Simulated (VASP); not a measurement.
ScF3: relaxation of cell and atoms with PBE

ScF3:

```
Sc F
1.0
     4.01245    0.00000    0.00000
     0.00000    4.01245    0.00000
     0.00000    0.00000    4.01245
Sc F
1 3
Direct
  0.00000 0.00000 0.00000
  0.50000 0.00000 0.00000
  0.00000 0.50000 0.00000
  0.00000 0.00000 0.50000
```

| Property | Result |
| --- | --- |
| Program | VASP 6.6.1 |
| Task | relaxation of cell and atoms |
| Functional | PBE |
| Potentials or basis | VASP PAW PBE potentials, release 64 (Sc_sv, F) |
| Cutoff | 600 eV |
| k mesh | 6 × 6 × 6 |
| Occupations | gaussian, width 0.02 eV |
| Spin | no spin polarisation |
| Dipole correction | no |
| Further INCAR settings | ALGO = Normal; EDIFF = 1e-06; IBRION = 2; EDIFFG = -0.005; NSW = 100; ISIF = 3 |

```
Relaxed volume                         : 16.84 Å³/atom
Relaxed cell                           : a = 4.069 Å, b = 4.069 Å, c = 4.069 Å, α = 90.00°, β = 90.00°, γ = 90.00°
Space group after relaxing (to 0.05 Å) : Pm-3m (No. 221)
Energy gained by relaxing              : 8.6 meV/atom
Ionic steps                            : 3
Pressure after relaxing                : 0.0 GPa
Band gap on the k mesh                 : 6.10 eV, indirect (least direct gap 6.61 eV)
```

Step by step:
```
step  energy change (eV)  largest force (eV/Å)  pressure (GPa)  volume (Å³)
   1              0.0000                0.0000            4.12        64.60
   2             -0.0287                0.0000           -1.48        68.56
   3             -0.0343                0.0000           -0.03        67.37
```

Final structure:
```xyz
4
Lattice="4.0690 0.0000 0.0000 0.0000 4.0690 0.0000 0.0000 0.0000 4.0690" Properties=species:S:1:pos:R:3 pbc="T T T"
Sc    0.0000    0.0000    0.0000
F     2.0345    0.0000    0.0000
F     0.0000    2.0345    0.0000
F     0.0000    0.0000    2.0345
```

Levels at points of the mesh, in eV from the valence-band top:
| k point | band 12 | band 13 | band 14 | band 15 | band 16 | band 17 | band 18 | band 19 | band 20 |
| --- | --- | --- | --- | --- | --- | --- | --- | --- | --- |
| (0.00, 0.00, 0.00) | -0.53 | -0.53 | -0.51 | -0.51 | -0.51 | 6.10 | 6.10 | 6.10 | 7.57 |
| (0.50, 0.00, 0.00) | -1.06 | -1.06 | -0.64 | -0.51 | -0.51 | 6.13 | 6.90 | 6.90 | 7.59 |
| (0.50, 0.50, 0.00) | -1.04 | -1.04 | -0.87 | -0.87 | 0.00 | 6.93 | 6.93 | 7.51 | 8.22 |
| (0.50, 0.50, 0.50) | -2.09 | -2.09 | 0.00 | 0.00 | 0.00 | 7.54 | 7.54 | 7.54 | 10.23 |

Run time: 63 s on 1 thread of AMD EPYC 7R43 64-Core Processor (Zen 3), on a shared host, peak memory 0.15 GiB.

A k mesh can miss the band edges. PBE gaps usually lie below the measured ones, often by a third to a half.
